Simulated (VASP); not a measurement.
Crystal: Zr.

```
Zr
1.0
    -1.81000    1.81000    1.81000
     1.81000   -1.81000    1.81000
     1.81000    1.81000   -1.81000
Zr
1
Direct
  0.00000 0.00000 0.00000
```

This isn't the form of Zr at room conditions, which is hcp.

```yaml
Program: VASP 6.6.1
Task: relaxation of cell and atoms
Functional: PBEsol
Dispersion: D3(BJ)
Potentials_or_basis: VASP PAW PBE potentials, release 64 (Zr_sv)
Cutoff: 600 eV
k_mesh: 10 × 10 × 10
Occupations: fermi-dirac, width 0.05 eV
Spin: no spin polarisation
```

At the start: pressure -10.8 GPa; volume 23.72 Å³/atom.

Problem. How do energy, volume and symmetry change on relaxing?

Solution. Over 6 steps the energy falls by 113.9 meV/atom and the volume is 20.70 Å³/atom (-12.7 %); space group Im-3m (No. 229, to 0.05 Å).

The path:
| step | energy change (eV) | largest force (eV/Å) | pressure (GPa) | volume (Å³) |
| --- | --- | --- | --- | --- |
| 1 | 0.0000 | 0.0000 | -10.81 | 23.72 |
| 2 | -0.0401 | 0.0000 | 12.53 | 18.64 |
| 3 | -0.1139 | 0.0000 | -0.08 | 20.71 |
| 4 | -0.1139 | 0.0000 | 0.19 | 20.65 |
| 5 | -0.1139 | 0.0000 | -0.13 | 20.72 |
| 6 | -0.1139 | 0.0000 | 0.00 | 20.70 |

Final structure:
```xyz
1
Lattice="-1.7296 1.7296 1.7296 1.7296 -1.7296 1.7296 1.7296 1.7296 -1.7296" Properties=species:S:1:pos:R:3 pbc="T T T"
Zr    0.0000    0.0000    0.0000
```

Caveat: the PAW data sets were made with another functional, which shifts forces and pressure a little; the volume moved by -13 % from the deposited cell, more than functionals usually miss; pairwise dispersion overbinds metals, which lowers pressure and volume.

Time and hardware: the PBEsol+D3(BJ) cell relaxation behind this needed 94 s on one MPI rank of Intel Xeon Platinum 8488C (Sapphire Rapids). Launch command: `mpirun -np 1 vasp_std > vasp.out`. The host was shared, so the time is rough.
